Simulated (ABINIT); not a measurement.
# TiNb (Cmmm) in ABINIT: further runs

The runs below take TiNb through single point, with PBEsol.

Program: ABINIT 10.8.3 (patched build). These are calculated values, not measurements. Logs are shortened: lines on timing, memory, paths and dates and some standing lists are left out, and cuts for length are marked. The log counts tension as positive stress, the text compression.

## Step 1: The structure

The structure is orthorhombic, space group Cmmm (No. 65). Conventional cell: a = 3.282 Å, b = 4.636 Å, c = 4.646 Å, α = 90.00°, β = 90.00°, γ = 90.00°. Around Nb (site symmetry mmm) lie 4 Nb at 2.84 Å and 4 Ti at 2.84 Å. Ti (site symmetry mmm) is surrounded by 4 Ti at 2.84 Å and 4 Nb at 2.84 Å.

The cell comes from a database or a generator and needn't be the stable form of this composition.

## Step 2: Single point, PBEsol

run.abi reads:

```
pp_dirpath "./"
pseudos "Nb.upf, Ti.upf"

acell 3*1.0
rprim
     3.1010489420    -4.3804710449     0.0000000000
     3.1010489420     4.3804710449     0.0000000000
     0.0000000000     0.0000000000     8.7795654731
ntypat 2
znucl 41 22
natom 2
typat 1 2
xred
     0.0000000000     0.0000000000     0.0000000000
     0.5000000000     0.5000000000     0.5000000000
chkprim 0
chksymtnons 0
tolsym 1.0e-6

ecut 42.0

kptopt 1
ngkpt 10 10 6
nshiftk 1
shiftk 0.0 0.0 0.0

ixc -116133

nband 17
occopt 3
tsmear 0.00183747

nstep 100
tolvrs 1.0e-10

iomode 3
prtwf 0
prtden 0
prteig 0
prtebands 0
```

Potentials or basis: PseudoDojo NC SR PBEsol v0.4.1 standard.

Started as:

```
> abinit run.abi > log 2>&1
```

run.abo:

```text
.Version 10.8.3 of ABINIT
 Symmetries : space group Cm m m (# 65); Bravais oC (1-face-center ortho.)
================================================================================
 Values of the parameters that define the memory need of the present run
     intxc =       0    ionmov =       0      iscf =       7    lmnmax =       6
     lnmax =       6     mgfft =      54  mpssoang =       3    mqgrid =    3001
     natom =       2  nloc_mem =       1    nspden =       1   nspinor =       1
    nsppol =       1      nsym =       8    n1xccc =    2501    ntypat =       2
    occopt =       3   xclevel =       2
       mpw =        3122          nfft =       55296          nkpt =         124
================================================================================
================================================================================

--------------------------------------------------------------------------------
------------- Echo of variables that govern the present computation ------------
--------------------------------------------------------------------------------
 -outvars: echo values of preprocessed input variables --------
            acell      1.0000000000E+00  1.0000000000E+00  1.0000000000E+00 Bohr
              amu      9.29063800E+01  4.78800000E+01
          chkprim           0
      chksymtnons           0
             ecut      4.20000000E+01 Hartree
                       outvar_i_n : Printing only first  50 k-points.
              ixc     -116133
                       outvar_i_n : Printing only first  50 k-points.
         kptrlatt       10    0    0      0   10    0      0    0    6
          kptrlen      5.26773928E+01
            natom           2
            nband          17
            ngfft          32      32      54
             nkpt         124
            nstep         100
             nsym           8
           ntypat           2
                       prtocc : prtvol=0, do not print more k-points.
           occopt           3
           prtden           0
        prtebands           0
           prteig           0
            prtwf           0
            rprim      3.1010489420E+00 -4.3804710449E+00  0.0000000000E+00
                       3.1010489420E+00  4.3804710449E+00  0.0000000000E+00
                       0.0000000000E+00  0.0000000000E+00  8.7795654731E+00
          spgroup          65
           tolsym      1.00000000E-06
           tolvrs      1.00000000E-10
           tsmear      1.83747000E-03 Hartree
            typat      1  2
                       outvars : Printing only first  50 k-points.
           xangst      0.0000000000E+00  0.0000000000E+00  0.0000000000E+00
[... 98 lines left out ...]
- [ -0.00000000E+00,  -0.00000000E+00,  -0.00000000E+00, ]
- [ -0.00000000E+00,  -0.00000000E+00,  -0.00000000E+00, ]
force_length_stats: {min:   0.00000000E+00, max:   0.00000000E+00, mean:   0.00000000E+00, }
...

 Integrated electronic density in atomic spheres:
 ------------------------------------------------
 Atom  Sphere_radius  Integrated_density
    1        2.00000          9.45755137
    2        2.00000          9.51930217
================================================================================

 ----iterations are completed or convergence reached----

 Mean square residual over all n,k,spin=   11.092E-06; max=  17.765E-04
 reduced coordinates (array xred) for    2 atoms
       0.000000000000      0.000000000000      0.000000000000
       0.500000000000      0.500000000000      0.500000000000
 rms dE/dt=  0.0000E+00; max dE/dt=  0.0000E+00; dE/dt below (all hartree)
    1       0.000000000000      0.000000000000      0.000000000000
    2       0.000000000000      0.000000000000      0.000000000000

 cartesian coordinates (angstrom) at end:
    1      0.00000000000000     0.00000000000000     0.00000000000000
    2      1.64100442888798     0.00000000000000     2.32297298342174

 cartesian forces (hartree/bohr) at end:
    1     -0.00000000000000    -0.00000000000000    -0.00000000000000
    2     -0.00000000000000    -0.00000000000000    -0.00000000000000
 frms,max,avg= 0.0000000E+00 0.0000000E+00   0.000E+00  0.000E+00  0.000E+00 h/b

 cartesian forces (eV/Angstrom) at end:
    1     -0.00000000000000    -0.00000000000000    -0.00000000000000
    2     -0.00000000000000    -0.00000000000000    -0.00000000000000
 frms,max,avg= 0.0000000E+00 0.0000000E+00   0.000E+00  0.000E+00  0.000E+00 e/A
 length scales=  1.000000000000  1.000000000000  1.000000000000 bohr
              =  0.529177210544  0.529177210544  0.529177210544 angstroms
 Fermi (or HOMO) energy (hartree) =   0.44207   Average Vxc (hartree)=  -0.45554
 Eigenvalues (hartree) for nkpt= 124  k points:
 kpt#   1, nband= 17, wtk=  0.00167, kpt=  0.0000  0.0000  0.0000 (reduced coord)
  -1.62499   -1.54703   -0.75917   -0.74901   -0.74563   -0.66708   -0.65152   -0.64377
   0.22334    0.32514    0.39876    0.46888    0.46914    0.46962    0.50385    0.54337
   0.54584
      occupation numbers for kpt#   1
   2.00000    2.00000    2.00000    2.00000    2.00000    2.00000    2.00000    2.00000
   2.00000    2.00000    2.00000    0.00000    0.00000    0.00000    0.00000    0.00000
   0.00000
 prteigrs : prtvol=0 or 1, do not print more k-points.

--- !EnergyTerms
iteration_state     : {dtset: 1, }
comment             : Components of total free energy in Hartree
kinetic             :  4.16054681598422E+01
hartree             :  1.94984277913431E+01
xc                  : -2.16217095087008E+01
Ewald energy        : -9.17488723500626E+01
psp_core            :  3.19011034480084E+00
local_psp           : -8.06987697756005E+01
non_local_psp       :  8.22657567410882E+00
internal            : -1.21548769664269E+02
'-kT*entropy'       : -1.08994156656996E-03
total_energy        : -1.21549859605835E+02
total_energy_eV     : -3.30754017787915E+03
band_energy         : -1.14178683752246E+01
...

 Cartesian components of stress tensor (hartree/bohr^3)
  sigma(1 1)=  2.13656035E-04  sigma(3 2)=  0.00000000E+00
  sigma(2 2)=  1.88697359E-04  sigma(3 1)=  0.00000000E+00
  sigma(3 3)=  1.82417533E-04  sigma(2 1)=  0.00000000E+00

-Cartesian components of stress tensor (GPa)         [Pressure= -5.7349E+00 GPa]
- sigma(1 1)=  6.28597756E+00  sigma(3 2)=  0.00000000E+00
- sigma(2 2)=  5.55166798E+00  sigma(3 1)=  0.00000000E+00
- sigma(3 3)=  5.36690912E+00  sigma(2 1)=  0.00000000E+00

== END DATASET(S) ==============================================================
================================================================================

 -outvars: echo values of variables after computation  --------
            acell      1.0000000000E+00  1.0000000000E+00  1.0000000000E+00 Bohr
           etotal     -1.2154985961E+02
            fcart     -0.0000000000E+00 -0.0000000000E+00 -0.0000000000E+00
                      -0.0000000000E+00 -0.0000000000E+00 -0.0000000000E+00
            rprim      3.1010489420E+00 -4.3804710449E+00  0.0000000000E+00
                       3.1010489420E+00  4.3804710449E+00  0.0000000000E+00
                       0.0000000000E+00  0.0000000000E+00  8.7795654731E+00
           strten      2.1365603472E-04  1.8869735914E-04  1.8241753319E-04
                       0.0000000000E+00  0.0000000000E+00  0.0000000000E+00
           xangst      0.0000000000E+00  0.0000000000E+00  0.0000000000E+00
                       1.6410044289E+00  0.0000000000E+00  2.3229729834E+00
             xred      0.0000000000E+00  0.0000000000E+00  0.0000000000E+00
                       5.0000000000E-01  5.0000000000E-01  5.0000000000E-01
 Calculation completed.
```

Run time: 2.5 min. Hardware: 1 thread of Intel Xeon 6975P-C (Granite Rapids), shared host; peak memory 0.16 GiB.

What came out:

```
Free energy                                           : -3307.5402 eV
Pressure                                              : -5.7 GPa
Band gap on the k mesh                                : none (metal or under the smearing width)
Valence electrons inside the program's atomic spheres : Nb 9.46; Ti 9.52
```

Stress tensor (GPa, compression positive):
```
-6.29  0.00  0.00
 0.00 -5.55  0.00
 0.00  0.00 -5.37
```

## Step 3: Single point, PBEsol

run.abi is that of step 2.

Potentials or basis: PseudoDojo NC SR PBEsol v0.4 stringent.

Started as:

```
> abinit run.abi > log 2>&1
```

Run time: 2.5 min. Hardware: 1 thread of Intel Xeon 6975P-C (Granite Rapids), shared host; peak memory 0.16 GiB.

It converged, with:

```yaml
Free_energy: -3307.5402 eV
Pressure: -5.7 GPa
Band_gap_on_the_k_mesh: none (metal or under the smearing width)
Valence_electrons_inside_the_program's_atomic_spheres: Nb 9.46; Ti 9.52
```

Stress tensor (GPa, compression positive):
```
-6.29  0.00  0.00
 0.00 -5.55  0.00
 0.00  0.00 -5.37
```

Levels at points of the mesh, in eV from the Fermi level:
| k point | band 10 | band 11 | band 12 | band 13 | band 14 | band 15 |
| --- | --- | --- | --- | --- | --- | --- |
| (0.00, 0.00, 0.00) | -3.18 | -1.18 | 0.73 | 0.74 | 0.75 | 1.68 |
| (0.50, 0.00, 0.00) | -1.63 | -1.53 | -0.78 | -0.42 | 0.23 | 2.47 |
| (0.50, 0.50, 0.00) | -2.96 | -2.56 | -0.99 | 1.64 | 2.91 | 3.41 |
| (0.00, 0.00, 0.50) | -3.83 | -0.76 | -0.23 | 0.17 | 0.49 | 2.32 |
| (0.50, 0.00, 0.50) | -3.06 | -1.24 | -0.67 | 1.31 | 2.08 | 2.78 |
| (0.50, 0.50, 0.50) | -2.05 | -1.48 | -0.79 | 0.84 | 1.19 | 1.72 |

(Continued in part 2 of 2.)
